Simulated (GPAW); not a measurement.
Crystal: ZrSiTe.

```
Te Zr Si
1.0
     3.69000    0.00000    0.00000
     0.00000    3.69000    0.00000
     0.00000    0.00000    9.56000
Te Zr Si
2 2 2
Direct
  0.50000 0.00000 0.36000
  0.00000 0.50000 0.64000
  0.50000 0.00000 0.77000
  0.00000 0.50000 0.23000
  0.50000 0.50000 0.00000
  0.00000 0.00000 0.00000
```

```yaml
Program: GPAW 26.7.0
Task: relaxation of cell and atoms
Functional: PBEsol
Dispersion: D4
Potentials_or_basis: PAW data sets generated in the run's folder for this functional
Cutoff: 600 eV
Basis: pw
k_mesh: 5 × 5 × 2
Occupations: fermi-dirac, width 0.05 eV
Spin: no spin polarisation
```

At the start: pressure -4.5 GPa; volume 21.69 Å³/atom.

Problem. Where does the relaxation end?

Solution. Over 11 steps the energy falls by 24.0 meV/atom and the volume is 20.72 Å³/atom (-4.5 %); space group P4/nmm (No. 129, to 0.05 Å).

Step by step:
| step | energy change (eV) | largest force (eV/Å) | pressure (GPa) | volume (Å³) |
| --- | --- | --- | --- | --- |
| 1 | 0.0000 | 1.0589 | -4.45 | 130.17 |
| 2 | -0.0450 | 0.8179 | -4.01 | 129.61 |
| 3 | -0.1257 | 0.2960 | -1.56 | 126.99 |
| 4 | -0.1301 | 0.1735 | -1.56 | 126.93 |
| 5 | -0.1382 | 0.0328 | -0.96 | 126.18 |
| 6 | -0.1405 | 0.0904 | -0.36 | 125.50 |
| 7 | -0.1411 | 0.0918 | -0.09 | 125.18 |
| 8 | -0.1415 | 0.0798 | 0.03 | 125.01 |
| 9 | -0.1423 | 0.0772 | 0.17 | 124.71 |
| 10 | -0.1432 | 0.0791 | 0.21 | 124.44 |
| 11 | -0.1439 | 0.0450 | 0.12 | 124.34 |

Final structure:
```cif
data_structure
_symmetry_space_group_name_H-M 'P 1'
_symmetry_Int_Tables_number 1
_cell_length_a 3.6403
_cell_length_b 3.6403
_cell_length_c 9.3825
_cell_angle_alpha 90.000
_cell_angle_beta 90.000
_cell_angle_gamma 90.000
_cell_volume 124.34
loop_
_atom_site_label
_atom_site_type_symbol
_atom_site_fract_x
_atom_site_fract_y
_atom_site_fract_z
_atom_site_occupancy
Te1 Te 0.50000 0.00000 0.36256 1
Te2 Te 0.00000 0.50000 0.63744 1
Zr1 Zr 0.50000 0.00000 0.77527 1
Zr2 Zr 0.00000 0.50000 0.22473 1
Si1 Si 0.50000 0.50000 0.00000 1
Si2 Si 0.00000 0.00000 0.00000 1
```

Caveat: the real-space grid changes only in steps as the cell moves.

Run time: the PBEsol+D4 cell relaxation behind this (6 atoms in its input) took 5 min (wall time) on one thread of AMD EPYC 7B13 (Zen 3). The host was shared with other jobs.
